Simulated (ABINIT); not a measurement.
# HfTe2 (P-3m1) in ABINIT: convergence with tolvrs

Aim: find how far tolvrs must go before the results for HfTe2 settle, at LDA. This setting moves, with any that are tied to it; all else stays.

Everything below comes from runs of ABINIT 10.8.3 (patched build). Logs are shortened: lines on timing, memory, paths and dates and some standing lists are left out, and cuts for length are marked. The log counts tension as positive stress, the text compression.

### 1 Starting point

The structure is trigonal, space group P-3m1 (No. 164). Conventional cell: a = 3.992 Å, b = 3.992 Å, c = 7.032 Å, α = 90.00°, β = 90.00°, γ = 120.00°. Around Hf (site symmetry -3m) lie 6 Te at 2.89 Å. Te (site symmetry 3m) is surrounded by 3 Hf at 2.89 Å.

The cell is a database's computed one.

### 2 With tolvrs 0.01

The input, run.abi:

```
pp_dirpath "./"
pseudos "Hf.LDA_PW-JTH.xml, Te.LDA_PW-JTH.xml"

acell 7.5445428678 7.5445428679 13.2892395309
rprim
     1.0000000000     0.0000000000     0.0000000000
    -0.5000000000     0.8660254038     0.0000000000
     0.0000000000     0.0000000000     1.0000000000
ntypat 2
znucl 72 52
natom 3
typat 1 2 2
xred
     0.0000000000     0.0000000000     0.0000000000
     0.6666666667     0.3333333333     0.7526993500
     0.3333333333     0.6666666667     0.2473006500

ecut 17.0
pawecutdg 34.0

kptopt 1
ngkpt 8 8 4
nshiftk 1
shiftk 0.0 0.0 0.0

ixc 7

nband 16
occopt 6
tsmear 0.1 eV

nstep 100
tolvrs 0.01

iomode 3
prtwf 0
prtden 0
prteig 0
prtebands 0
enunit 2
```

Potentials or basis: JTH PAW LDA v2.0.

Started as:

```
$ abinit run.abi > log 2>&1
```

Run time: 32 s. Hardware: 1 thread of Arm Neoverse N1, shared host; peak memory 0.13 GiB.

Results (log left out):

| Property | Result |
| --- | --- |
| Free energy | -1829.2710 eV |
| Pressure | -4.4 GPa |
| Largest force | 0.219 eV/Å |
| Band gap on the k mesh | none (metal or under the smearing width) |
| Valence electrons inside the program's atomic spheres | Hf 9.37; Te 3.21 |

### 3 With tolvrs 0.001

run.abi, as its differences from that of step 2:

```diff
@@ -32,3 +32,3 @@
 nstep 100
-tolvrs 0.01
+tolvrs 0.001
```

Potentials or basis: JTH PAW LDA v2.0.

Started as:

```
$ abinit run.abi > log 2>&1
```

It took 36 s on 1 thread of Arm Neoverse N1, shared host; peak memory 0.13 GiB.

Results (log left out):

* Free energy: -1829.2709 eV
* Pressure: -5.5 GPa
* Largest force: 0.260 eV/Å
* Band gap on the k mesh: none (metal or under the smearing width)
* Valence electrons inside the program's atomic spheres: Hf 9.38; Te 3.20

### 4 With tolvrs 0.0001

run.abi, as its differences from that of step 3:

```diff
@@ -32,3 +32,3 @@
 nstep 100
-tolvrs 0.001
+tolvrs 0.0001
```

Started as:

```
$ abinit run.abi > log 2>&1
```

Run time: 41 s. Hardware: 1 thread of Arm Neoverse N1, shared host; peak memory 0.13 GiB.

The run converged. Its results:

```yaml
Free_energy: -1829.2708 eV
Pressure: -4.1 GPa
Largest_force: 0.232 eV/Å
Band_gap_on_the_k_mesh: none (metal or under the smearing width)
Valence_electrons_inside_the_program's_atomic_spheres: Hf 9.37; Te 3.20
```

### 5 With tolvrs 1e-05

run.abi, as its differences from that of step 4:

```diff
@@ -32,3 +32,3 @@
 nstep 100
-tolvrs 0.0001
+tolvrs 1.0e-5
```

Started as:

```
$ abinit run.abi > log 2>&1
```

Run time: 50 s. Hardware: 1 thread of Arm Neoverse N1, shared host; peak memory 0.13 GiB.

The run converged. Its results:

```yaml
Free_energy: -1829.2708 eV
Pressure: -3.9 GPa
Largest_force: 0.228 eV/Å
Band_gap_on_the_k_mesh: none (metal or under the smearing width)
Valence_electrons_inside_the_program's_atomic_spheres: Hf 9.37; Te 3.20
```

### 6 With tolvrs 1e-06

run.abi, as its differences from that of step 5:

```diff
@@ -32,3 +32,3 @@
 nstep 100
-tolvrs 1.0e-5
+tolvrs 1.0e-6
```

Potentials or basis: JTH PAW LDA v2.0.

Started as:

```
$ abinit run.abi > log 2>&1
```

Run time: 49 s. Hardware: 1 thread of Arm Neoverse N1, shared host; peak memory 0.13 GiB.

It converged, with:

- Free energy: -1829.2708 eV
- Pressure: -3.9 GPa
- Largest force: 0.228 eV/Å
- Band gap on the k mesh: none (metal or under the smearing width)
- Valence electrons inside the program's atomic spheres: Hf 9.37; Te 3.20

### 7 With tolvrs 1e-08

run.abi, as its differences from that of step 6:

```diff
@@ -32,3 +32,3 @@
 nstep 100
-tolvrs 1.0e-6
+tolvrs 1.0e-8
```

Started as:

```
$ abinit run.abi > log 2>&1
```

Wall time 66 s (1 thread of Arm Neoverse N1, shared host); peak memory 0.13 GiB.

The run converged. Its results:

```
Free energy                                           : -1829.2708 eV
Pressure                                              : -3.9 GPa
Largest force                                         : 0.230 eV/Å
Band gap on the k mesh                                : none (metal or under the smearing width)
Valence electrons inside the program's atomic spheres : Hf 9.37; Te 3.20
```

### 8 With tolvrs 1e-10

run.abi, as its differences from that of step 7:

```diff
@@ -32,3 +32,3 @@
 nstep 100
-tolvrs 1.0e-8
+tolvrs 1.0e-10
```

Started as:

```
$ abinit run.abi > log 2>&1
```

It took 67 s on 1 thread of Arm Neoverse N1, shared host; peak memory 0.13 GiB.

Results (log left out):

```yaml
Free_energy: -1829.2708 eV
Pressure: -3.8 GPa
Largest_force: 0.230 eV/Å
Band_gap_on_the_k_mesh: none (metal or under the smearing width)
Valence_electrons_inside_the_program's_atomic_spheres: Hf 9.37; Te 3.20
```

### 9 With tolvrs 1e-13

run.abi, as its differences from that of step 8:

```diff
@@ -32,3 +32,3 @@
 nstep 100
-tolvrs 1.0e-10
+tolvrs 1.0e-13
```

Potentials or basis: JTH PAW LDA v2.0.

Started as:

```
$ abinit run.abi > log 2>&1
```

run.abo:

```text
.Version 10.8.3 of ABINIT
 Symmetries : space group P-3 m 1 (#164); Bravais hP (primitive hexag.)
================================================================================
 Values of the parameters that define the memory need of the present run
     intxc =       0    ionmov =       0      iscf =      17    lmnmax =      18
     lnmax =       6     mgfft =      50  mpssoang =       3    mqgrid =    3489
     natom =       3  nloc_mem =       2    nspden =       1   nspinor =       1
    nsppol =       1      nsym =      12    n1xccc =       1    ntypat =       2
    occopt =       6   xclevel =       1
       mpw =        2206          nfft =       45000          nkpt =          35
 PAW method is used; the additional fine FFT grid is defined by:
   mgfftf=        72    nfftf =    115200
================================================================================
================================================================================

--------------------------------------------------------------------------------
------------- Echo of variables that govern the present computation ------------
--------------------------------------------------------------------------------
 -outvars: echo values of preprocessed input variables --------
            acell      7.5445428678E+00  7.5445428679E+00  1.3289239531E+01 Bohr
              amu      1.78490000E+02  1.27600000E+02
             ecut      1.70000000E+01 Hartree
           enunit           2
              ixc           7
         kptrlatt        8    0    0      0    8    0      0    0    4
          kptrlen      5.31569581E+01
            natom           3
            nband          16
            ngfft          30      30      50
          ngfftdg          40      40      72
             nkpt          35
            nstep         100
             nsym          12
           ntypat           2
           occopt           6
        pawecutdg      3.40000000E+01 Hartree
           prtden           0
        prtebands           0
           prteig           0
            prtwf           0
            rprim      1.0000000000E+00  0.0000000000E+00  0.0000000000E+00
                      -5.0000000000E-01  8.6602540380E-01  0.0000000000E+00
                       0.0000000000E+00  0.0000000000E+00  1.0000000000E+00
          spgroup         164
           tolvrs      1.00000000E-13
           tsmear      3.67493222E-03 Hartree
            typat      1  2  2
           useylm           1
           xangst      0.0000000000E+00  0.0000000000E+00  0.0000000000E+00
                       1.9962000748E+00  1.1525066506E+00  5.2932548372E+00
                      -1.7639629021E-11  2.3050133012E+00  1.7391078680E+00
            xcart      0.0000000000E+00  0.0000000000E+00  0.0000000000E+00
                       3.7722714339E+00  2.1779219279E+00  1.0002801957E+01
                      -3.3334067812E-11  4.3558438558E+00  3.2864375740E+00
             xred      0.0000000000E+00  0.0000000000E+00  0.0000000000E+00
                       6.6666666667E-01  3.3333333333E-01  7.5269935000E-01
                       3.3333333333E-01  6.6666666667E-01  2.4730065000E-01
            znucl       72.00000   52.00000

================================================================================

 chkinp: Checking input parameters for consistency.

================================================================================
== DATASET  1 ==================================================================

--- !DatasetInfo
iteration_state: {dtset: 1, }
dimensions: {natom: 3, nkpt: 35, mband: 16, nsppol: 1, nspinor: 1, nspden: 1, mpw: 2206, }
cutoff_energies: {ecut:  17.0, pawecutdg:  34.0, }
electrons: {nelect:   2.40000000E+01, charge:   0.00000000E+00, occopt:   6.00000000E+00, tsmear:   3.67493222E-03, }
meta: {optdriver: 0, ionmov: 0, optcell: 0, iscf: 17, paral_kgb: 0, }
...

 Exchange-correlation functional for the present dataset will be:
  LDA: Perdew-Wang 92 LSD fit to Ceperley-Alder data - ixc=7
  J.P.Perdew and Y.Wang, PRB 45, 13244 (1992)
[... 111 lines left out ...]

 Mean square residual over all n,k,spin=   18.079E-07; max=  23.650E-05
 reduced coordinates (array xred) for    3 atoms
       0.000000000000      0.000000000000      0.000000000000
       0.666666666667      0.333333333333      0.752699350000
       0.333333333333      0.666666666667      0.247300650000
 rms dE/dt=  2.8006E-02; max dE/dt=  5.9411E-02; dE/dt below (all hartree)
    1       0.000000000000      0.000000000000      0.000000000000
    2      -0.000000000000     -0.000000000000     -0.059410616068
    3      -0.000000000000      0.000000000000      0.059410616068

 cartesian coordinates (angstrom) at end:
    1      0.00000000000000     0.00000000000000     0.00000000000000
    2      1.99620007479720     1.15250665058159     5.29325483717786
    3     -0.00000000001764     2.30501330116318     1.73910786803486

 cartesian forces (hartree/bohr) at end:
    1     -0.00000000000000    -0.00000000000000    -0.00000000000000
    2      0.00000000000000     0.00000000000000     0.00447058057234
    3      0.00000000000000    -0.00000000000000    -0.00447058057234
 frms,max,avg= 2.1074519E-03 4.4705806E-03   0.000E+00  0.000E+00  0.000E+00 h/b

 cartesian forces (eV/Angstrom) at end:
    1     -0.00000000000000    -0.00000000000000    -0.00000000000000
    2      0.00000000000000     0.00000000000000     0.22988649600537
    3      0.00000000000000    -0.00000000000000    -0.22988649600537
 frms,max,avg= 1.0836953E-01 2.2988650E-01   0.000E+00  0.000E+00  0.000E+00 e/A
 length scales=  7.544542867800  7.544542867900 13.289239530900 bohr
              =  3.992400149612  3.992400149665  7.032362705213 angstroms
 Fermi (or HOMO) energy (hartree) =  -0.22068   Average Vxc (hartree)=  -0.34890
 Eigenvalues (hartree) for nkpt=  35  k points:
 kpt#   1, nband= 16, wtk=  0.00391, kpt=  0.0000  0.0000  0.0000 (reduced coord)
  -2.53545   -1.38042   -1.38042   -1.38039   -0.66591   -0.61965   -0.40247   -0.30093
  -0.30093   -0.22850   -0.20934   -0.20934   -0.19067   -0.18949   -0.18949   -0.07655
      occupation numbers for kpt#   1
   2.00000    2.00000    2.00000    2.00000    2.00000    2.00000    2.00000    2.00000
   2.00000    2.01032   -0.00011   -0.00011    0.00000    0.00000    0.00000    0.00000
 prteigrs : prtvol=0 or 1, do not print more k-points.

 Fermi (or HOMO) energy (eV) =  -6.00506   Average Vxc (eV)=  -9.49393
 Eigenvalues (   eV  ) for nkpt=  35  k points:
 kpt#   1, nband= 16, wtk=  0.00391, kpt=  0.0000  0.0000  0.0000 (reduced coord)
 -68.99305  -37.56307  -37.56307  -37.56233  -18.12022  -16.86152  -10.95175   -8.18865
  -8.18865   -6.21793   -5.69651   -5.69651   -5.18838   -5.15633   -5.15633   -2.08306
 prteigrs : prtvol=0 or 1, do not print more k-points.

--- !EnergyTerms
iteration_state     : {dtset: 1, }
comment             : Components of total free energy in Hartree
kinetic             :  1.01830951258837E+01
hartree             :  1.78715838512658E+01
xc                  : -1.71177976931337E+01
Ewald energy        : -4.19162367462823E+01
psp_core            :  1.13394662170965E+01
local_psp           : -2.49995009477471E+01
PAW spherical_terms : -2.25850387620676E+01
internal            : -6.72244289549848E+01
'-kT*entropy'       : -3.12848484263723E-05
total_energy        : -6.72244602398332E+01
total_energy_eV     : -1.82927075276369E+03
...

--- !EnergyTermsDC
iteration_state     : {dtset: 1, }
comment             : '"Double-counting" decomposition of free energy'
band_energy         : -1.96400406703572E+01
Ewald energy        : -4.19162367462823E+01
psp_core            :  1.13394662170965E+01
xc_dc               : -2.49476371559318E+01
PAW spherical_terms :  7.94001921829552E+00
internal            : -6.72244291371793E+01
'-kT*entropy'       : -3.12848484263723E-05
total_energy_dc     : -6.72244604220278E+01
total_energy_dc_eV  : -1.82927075772146E+03
...

--- !EnergyTermsWithPAWCore
iteration_state     : {dtset: 1, }
comment             : 'Components of total free energy, including PAW core contributions'
Total energy        : -2.86475610903360E+04
Total energy DC     : -2.86475610905181E+04
Total energy (eV)   : -7.79539849834468E+05
Total energy DC (eV): -7.79539849839426E+05
...

 Cartesian components of stress tensor (hartree/bohr^3)
  sigma(1 1)=  1.43407763E-04  sigma(3 2)=  0.00000000E+00
  sigma(2 2)=  1.43407762E-04  sigma(3 1)=  0.00000000E+00
  sigma(3 3)=  1.05751115E-04  sigma(2 1)=  1.33565085E-13

-Cartesian components of stress tensor (GPa)         [Pressure= -3.8499E+00 GPa]
- sigma(1 1)=  4.21920206E+00  sigma(3 2)=  0.00000000E+00
- sigma(2 2)=  4.21920202E+00  sigma(3 1)=  0.00000000E+00
- sigma(3 3)=  3.11130523E+00  sigma(2 1)=  3.92962048E-09

== END DATASET(S) ==============================================================
================================================================================

 -outvars: echo values of variables after computation  --------
            acell      7.5445428678E+00  7.5445428679E+00  1.3289239531E+01 Bohr
           etotal     -6.7224460422E+01
            fcart     -4.2827966179E-28 -1.3737076557E-28 -2.8912057933E-19
                       1.4275988726E-28  6.8685382782E-28  4.4705805723E-03
                       2.8551977453E-28 -5.4948306225E-28 -4.4705805723E-03
            rprim      1.0000000000E+00  0.0000000000E+00  0.0000000000E+00
                      -5.0000000000E-01  8.6602540380E-01  0.0000000000E+00
                       0.0000000000E+00  0.0000000000E+00  1.0000000000E+00
           strten      1.4340776307E-04  1.4340776198E-04  1.0575111530E-04
                       0.0000000000E+00  0.0000000000E+00  1.3356508539E-13
           xangst      0.0000000000E+00  0.0000000000E+00  0.0000000000E+00
                       1.9962000748E+00  1.1525066506E+00  5.2932548372E+00
                      -1.7639629021E-11  2.3050133012E+00  1.7391078680E+00
             xred      0.0000000000E+00  0.0000000000E+00  0.0000000000E+00
                       6.6666666667E-01  3.3333333333E-01  7.5269935000E-01
                       3.3333333333E-01  6.6666666667E-01  2.4730065000E-01
 Calculation completed.
```

Run time: 81 s. Hardware: 1 thread of Arm Neoverse N1, shared host; peak memory 0.13 GiB.

Results:

* Free energy: -1829.2708 eV
* Pressure: -3.8 GPa
* Largest force: 0.230 eV/Å
* Band gap on the k mesh: none (metal or under the smearing width)
* Valence electrons inside the program's atomic spheres: Hf 9.37; Te 3.20

### 10 The series at a glance

```
tolvrs  energy less the tightest run (meV/atom)  pressure (GPa)  largest force (eV/Å)  SCF cycles  CPU time (s)  peak memory (GiB)
  0.01                                    -0.07           -4.36                 0.219           5            32               0.13
 0.001                                    -0.05           -5.46                 0.260           6            36               0.13
0.0001                                     0.00           -4.11                 0.232           7            41               0.13
 1e-05                                     0.00           -3.89                 0.228           9            50               0.13
 1e-06                                     0.00           -3.89                 0.228           9            49               0.13
 1e-08                                     0.00           -3.85                 0.230          12            66               0.13
 1e-10                                     0.00           -3.85                 0.230          13            67               0.13
 1e-13                                     0.00           -3.85                 0.230          16            81               0.13
```

Against the tightest run, the energy stays within 1 meV/atom from 0.01 on; the pressure stays within 0.1 GPa from 1e-05 on; the largest force stays within 0.005 eV/Å from 0.0001 on. The tightest run that finished is the yardstick and may itself not be fully converged.
